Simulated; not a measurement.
Relaxed bulk Ti₆O, space group P-31m (No. 162):

```yaml
crystal:
  lattice:
    - [5.11489, 0.00000, 0.00000]
    - [-2.55745, 4.42963, 0.00000]
    - [0.00000, 0.00000, 4.74921]
  atoms:
    - { symbol: Ti, position: [0.33114, 0.00000, 0.26027] }
    - { symbol: Ti, position: [0.00000, 0.33114, 0.26027] }
    - { symbol: Ti, position: [0.66886, 0.66886, 0.26027] }
    - { symbol: Ti, position: [0.00000, 0.66886, 0.73973] }
    - { symbol: Ti, position: [0.66886, 0.00000, 0.73973] }
    - { symbol: Ti, position: [0.33114, 0.33114, 0.73973] }
    - { symbol: O, position: [0.00000, 0.00000, 0.00000] }
```

Method: DFT PBE, scalar-relativistic, plane waves, PAW. Cutoff 420 eV, k spacing 0.19 to 0.25 Å⁻¹, dipole correction; no spin polarisation.

Slabs with different planes and terminations (top/bottom plane) are cut from it in 1×1 cells and relaxed. Each holds whole formula units counted by Ti and an excess Δn of O (negative: a deficit); ΔE is its energy over those formula units in the bulk and the excess in the standard state of O. The formation energy of Ti₆O is -5.654 eV a formula unit (uncorrected), so Δμ(O) runs from -5.654 eV to 0 if no other compound intervenes.

```csv
slab,A (Å²),Δn(O),ΔE (eV)
"(001) O/Ti, Ti18O3",22.66,0,5.214
"(100) Ti/Ti, Ti18O3",24.29,0,6.003
"(001) Ti/Ti, Ti18O2",22.66,-1.00,11.097
"(111) O/O, Ti24O5",47.79,+1.00,6.681
"(100) Ti/Ti, Ti16O2",24.29,-0.67,9.847
```

(1) Work out each slab's surface energy at the O-rich and O-poor ends.

(2) Does the lowest surface change with the conditions?

Only the planes named were cut, so another facet can lie lower still. Reconstructions in larger cells weren't sought.

Spin polarisation was left out, and a magnetic state may lie lower.

## Answers

(1) γ = [ΔE − Δn·Δμ(O)]/(2A) × 16.02 J/m² per eV/Å², the mean of both faces:

| slab | O-rich (J/m²) | O-poor (J/m²) |
| --- | --- | --- |
| (001) O/Ti, Ti18O3 | 1.84 | 1.84 |
| (100) Ti/Ti, Ti18O3 | 1.98 | 1.98 |
| (001) Ti/Ti, Ti18O2 | 3.92 | 1.92 |
| (111) O/O, Ti24O5 | 1.12 | 2.07 |
| (100) Ti/Ti, Ti16O2 | 3.25 | 2.00 |

(2) Yes: among these slabs (111) O/O, Ti24O5 is lowest at the O-rich end and (001) O/Ti, Ti18O3 at the O-poor end. Their lines cross where (ΔE − Δn·Δμ)/A is equal, at Δμ(O) = -4.32 eV, with γ = 1.84 J/m².

Timing: 16 of the runs behind this (inputs of 2 to 29 atoms) took 2.5 s to 13 min of wall time each (median 52 s), on 1 to 4 threads of Intel Xeon 6975P-C (Granite Rapids) or Intel Xeon Platinum 8488C (Sapphire Rapids), where recorded. For example: PBE single point (8 runs, 7 to 29 atoms), 2.5 s to 2.8 min each on 2 to 4 threads; PBE cell relaxation (7 atoms), 88 s on 2 threads; PBE relaxation (5 runs, 18 to 29 atoms), 2.2 to 13 min each on 2 to 4 threads. The times give a sense of scale, and aren't a controlled comparison. Some hosts were shared, so the times are rough. The program was a development build.
